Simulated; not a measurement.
# CuCl: from pressures at one cell to lattice constants

```yaml
crystal:
  lattice:
    - [0.00000, 2.71010, 2.71010]
    - [2.71010, 0.00000, 2.71010]
    - [2.71010, 2.71010, 0.00000]
  atoms:
    - { symbol: Cu, position: [0.00000, 0.00000, 0.00000] }
    - { symbol: Cl, position: [0.75000, 0.75000, 0.75000] }
```

The cell is COD entry 9013925, as deposited and not checked against the literature; nothing was relaxed.

All-electron LAPW, scalar-relativistic.

The runs use a Γ-centred 13×13×13 k mesh, Fermi–Dirac smearing of 0.05 eV, basis error target 0.25 meV/atom, no spin polarisation.

With PBE, a Birch–Murnaghan fit over five volumes gives V0 = 19.96 Å³/atom, B0 = 48.6 GPa and B0′ = 5.12. At the listed cell (19.90 Å³/atom) the functionals give these pressures:

```tsv
functional	P (GPa)
PBE	0.14
LDA	-6.57
PBEsol	-3.77
r²SCAN	-1.90
```

**Question.** Taking the stiffness at this cell, B = B0 + B0′P = 49.3 GPa, to hold for all functionals, estimate each one's zero-pressure volume for this shape.

**Answer.** Murnaghan's form from the cell, V0 = V (1 − B0′P/B)^(−1/B0′), gives PBEsol 18.66, r²SCAN 19.22 Å³/atom, against 19.96 for PBE; in length, PBEsol -2.2 %, r²SCAN -1.3 % from PBE. Each functional's own stiffness differs, by 20 to 30 % at times, and the shifts of volume are uncertain by as much. LDA lies too far from zero pressure for this estimate.

**Question.** A second PBEsol run at V/V(cell) = 0.96 gives -1.83 GPa. Use both PBEsol points to improve its estimate.

**Answer.** The mean modulus over that step is −ΔP/Δln V = 48 GPa. A Murnaghan curve with the same B0′ through both points has B0 = 62 GPa and V0 = 18.51 Å³/atom, which replaces the first estimate of 18.66.

**Question.** A second r²SCAN run at V/V(cell) = 1.04 gives -3.57 GPa. Use both r²SCAN points to improve its estimate.

**Answer.** The mean modulus over that step is −ΔP/Δln V = 42 GPa. A Murnaghan curve with the same B0′ through both points has B0 = 57 GPa and V0 = 19.19 Å³/atom, which replaces the first estimate of 19.22.

Cost: 10 timed runs behind this (inputs of 2 atoms) took 17 to 48 s of wall time each (median 30 s), on one thread of Intel Xeon 6975P-C (Granite Rapids), where recorded. Some hosts were shared with other jobs. The program was a development build.
